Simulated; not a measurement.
**Computed properties of Te2Au**

```xyz
3
Lattice="3.6221 -2.1046 0.0000 3.6221 2.1046 0.0000 -0.0108 0.0000 5.1945" Properties=species:S:1:pos:R:3 pbc="T T T"
Te    2.3054    0.0000    1.5018
Te    4.9280    0.0000    3.6927
Au    0.0000    0.0000    0.0000
```

Atoms are numbered in the order listed.

The conventional cell has a = 7.244 Å, b = 4.209 Å, c = 5.195 Å, α = 90.00°, β = 90.12°, γ = 90.00°. Te (atom 1) has 3 Au at 2.75 to 2.90 Å as nearest neighbours. Around Au (atom 3) lie 6 Te at 2.75 to 2.90 Å.

Structure from Materials Project entry mp-567525 (possibly hypothetical), not relaxed further.

Spin–orbit coupling is left out, though it moves levels of the heavy atoms by tenths of an eV or more.

All numbers are computed: DFT, LDA, all-electron LAPW, scalar-relativistic; DFT, LDA, PAW with the program's default frozen-core files, scalar-relativistic.

For LAPW: a Γ-centred 10×10×7 k mesh, Fermi–Dirac smearing of 0.03 eV, basis error target 0.5 meV/atom, no spin polarisation. PAW takes a cutoff of 420 eV at this cell (files made with PBE, cores remade for this functional). The runs share mesh, smearing and spin set-up. Values come from LAPW unless marked.

```yaml
Density_of_states_at_the_Fermi_level_0.2_eV_bin: 1.49 states/eV per cell
Bader_charges_from_the_PAW_run: Te1 +0.18, Au3 -0.35 e
Löwdin_charges_with_0.24_e_of_the_cell_spilling_out_of_the_atomic_basis_so_their_sizes_and_signs_hang_on_that_basis: Te1 -0.10, Au3 0.45 e
Pressure_at_this_cell: -4.22 GPa
Stress_xx_yy_zz_compression_positive: -3.90, -4.30, -4.45 GPa
Volume_per_atom: 178.1 bohr³
```

(1) Predict this quantity. Largest force.

(2) Predict this quantity. Band gap.

Results:

(1) 0.165 eV/Å on Te1.

(2) none: with an odd electron count and no spin polarisation the bands can't all be full, a metal in this set-up (spin order or a larger cell could open a gap).

Run times: of two timed runs behind this (inputs of 3 atoms), the shorter took 36 s of wall time and the longer 2.2 min, on one thread (processor not recorded). The program was a development build.
